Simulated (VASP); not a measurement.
# VASP 6.6.1 run: CaS

INCAR

```
NELM = 120
LASPH = .TRUE.
LREAL = .FALSE.
ISIF = 2
NSW = 0
SIGMA = 0.01
LWAVE = .FALSE.
ENCUT = 520
ISMEAR = 1
PREC = Accurate
NBANDS = 15
IBRION = -1
LCHARG = .FALSE.
GGA = 91
EDIFF = 1E-7
```

KPOINTS

```
KPOINTS created by Atomic Simulation Environment
0
Gamma
12 12 12
0 0 0
```

POSCAR

```
Ca S
 1.0000000000000000
     0.0000000000000000    2.8203107673000001    2.8203107673000001
     2.8203107673000001    0.0000000000000000    2.8203107673000001
     2.8203107673000001    2.8203107673000001    0.0000000000000000
 Ca  S
   1   1
Cartesian
  0.0000000000000000  0.0000000000000000  0.0000000000000000
  2.8203107673000001  2.8203107673000001  2.8203107673000001
```

The recommended PBE PAW datasets give the neutral cell 16 valence electrons.

Command

```
mpirun -np 1 vasp_std
```

OSZICAR

```
N       E                     dE             d eps       ncg     rms          rms(c)
DAV:   1     0.109195242705E+03    0.10920E+03   -0.76384E+03  2160   0.100E+03
DAV:   2    -0.590852183614E+01   -0.11510E+03   -0.10850E+03  2692   0.251E+02
DAV:   3    -0.104931944362E+02   -0.45847E+01   -0.45459E+01  2867   0.481E+01
DAV:   4    -0.107199189084E+02   -0.22672E+00   -0.22655E+00  3217   0.914E+00
DAV:   5    -0.107215422682E+02   -0.16234E-02   -0.16233E-02  2843   0.879E-01    0.500E+00
DAV:   6    -0.104566938637E+02    0.26485E+00   -0.40124E-01  2657   0.327E+00    0.336E+00
DAV:   7    -0.104450389335E+02    0.11655E-01   -0.10680E-01  2856   0.204E+00    0.186E+00
DAV:   8    -0.104501176164E+02   -0.50787E-02   -0.18434E-02  2482   0.117E+00    0.319E-01
DAV:   9    -0.104496065055E+02    0.51111E-03   -0.12047E-03  2700   0.345E-01    0.724E-02
DAV:  10    -0.104497701323E+02   -0.16363E-03   -0.23396E-04  2924   0.110E-01    0.308E-02
DAV:  11    -0.104498039704E+02   -0.33838E-04   -0.53896E-05  2510   0.643E-02    0.240E-02
DAV:  12    -0.104498034388E+02    0.53160E-06   -0.30238E-06  2982   0.124E-02    0.888E-03
DAV:  13    -0.104498033628E+02    0.75986E-07   -0.50486E-07  2608   0.469E-03
   1 F= -.10449803E+02 E0= -.10449803E+02  d E =0.168200E-95
```

From OUTCAR

```
k-points           NKPTS =     72   k-points in BZ     NKDIM =     72   number of bands    NBANDS=     15

   NELECT =      16.0000    total number of electrons

   dimension x,y,z NGX =    30 NGY =   30 NGZ =   30
   dimension x,y,z NGXF=    60 NGYF=   60 NGZF=   60

  energy-cutoff  :      520.00
  volume of cell :       44.87
      direct lattice vectors                 reciprocal lattice vectors
     0.000000000  2.820310767  2.820310767    -0.177285427  0.177285427  0.177285427
     2.820310767  0.000000000  2.820310767     0.177285427 -0.177285427  0.177285427
     2.820310767  2.820310767  0.000000000     0.177285427  0.177285427 -0.177285427

 k-points in reciprocal lattice and weights: KPOINTS created by Atomic Simulation Env
   0.00000000  0.00000000  0.00000000       0.001
   0.08333333  0.00000000  0.00000000       0.005
   0.16666667  0.00000000  0.00000000       0.005
   0.25000000  0.00000000  0.00000000       0.005
   0.33333333  0.00000000  0.00000000       0.005
   0.41666667  0.00000000  0.00000000       0.005
   0.50000000  0.00000000  0.00000000       0.002
   0.08333333  0.08333333  0.00000000       0.003
   ...

 E-fermi :   3.0283

 k-point     1 :       0.0000    0.0000    0.0000
  band No.  band energies     occupation
      1     -36.1487      2.00000
      2     -17.2090      2.00000
      3     -17.2090      2.00000
      4     -17.2090      2.00000
      5      -8.5227      2.00000
      6       2.8819      2.00000
      7       2.8819      2.00000
      8       2.8819      2.00000
      9       7.0201      0.00000
     10       7.0201      0.00000
     11       7.0201      0.00000
     12       7.2206      0.00000
     13       7.6312      0.00000
     14       7.6312      0.00000
     15      13.8401      0.00000

 k-point     2 :       0.0833    0.0000    0.0000
  band No.  band energies     occupation
      1     -36.1478      2.00000
      2     -17.2222      2.00000
      3     -17.2100      2.00000
      4     -17.2100      2.00000
      5      -8.4702      2.00000
      6       2.5494      2.00000
      7       2.7675      2.00000
      8       2.7675      2.00000
      9       7.0370      0.00000
     10       7.1301      0.00000
     11       7.1301      0.00000
     12       7.5805      0.00000
     13       7.8265      0.00000
     14       7.8265      0.00000
     15      13.9597      0.00000

 k-point     3 :       0.1667    0.0000    0.0000
  band No.  band energies     occupation
      1     -36.1454      2.00000
      2     -17.2580      2.00000
      3     -17.2126      2.00000
      4     -17.2126      2.00000
      5      -8.3232      2.00000
      6       1.8121      2.00000
      7       2.4914      2.00000
      8       2.4914      2.00000
      9       7.0646      0.00000
     10       7.4228      0.00000
     11       7.4228      0.00000
     12       8.3671      0.00000
     13       8.3671      0.00000
     14       8.4385      0.00000
     15      13.8936      0.00000

 ...

  Total        0.6400355      0.6400355      0.6400355      0.0000000      0.0000000      0.0000000
  in kB       22.8556609     22.8556609     22.8556609      0.0000000      0.0000000      0.0000000
  external PRESSURE =      22.8556609 kB  Pullay stress =       0.0000000 kB

 POSITION                                       TOTAL-FORCE (eV/Angst)
 -----------------------------------------------------------------------------------
      0.00000      0.00000      0.00000        -0.000000      0.000000      0.000000
      2.82031      2.82031      2.82031         0.000000     -0.000000     -0.000000
 -----------------------------------------------------------------------------------
    total drift:                               -0.000000      0.000000      0.000000

  FREE ENERGIE OF THE ION-ELECTRON SYSTEM (eV)
  ---------------------------------------------------
  free  energy   TOTEN  =       -10.4498033628 eV

  energy  without entropy=      -10.4498033628  energy(sigma->0) =      -10.44980336
```

It converged. Results: gap between bands v and c on the k mesh 2.28 eV; least direct gap on the k mesh 3.11 eV; pressure 2.3 GPa. Band v is the last that the valence electrons fill when counted band by band, and c is the next.

On sound settings PBE gives a gap of 2.29 eV on its mesh and a pressure of 2.5 GPa for the intended cell.

The run took about 38 s on one core of a shared host (Intel Xeon Platinum 8488C) and held 0.2 GiB at most.
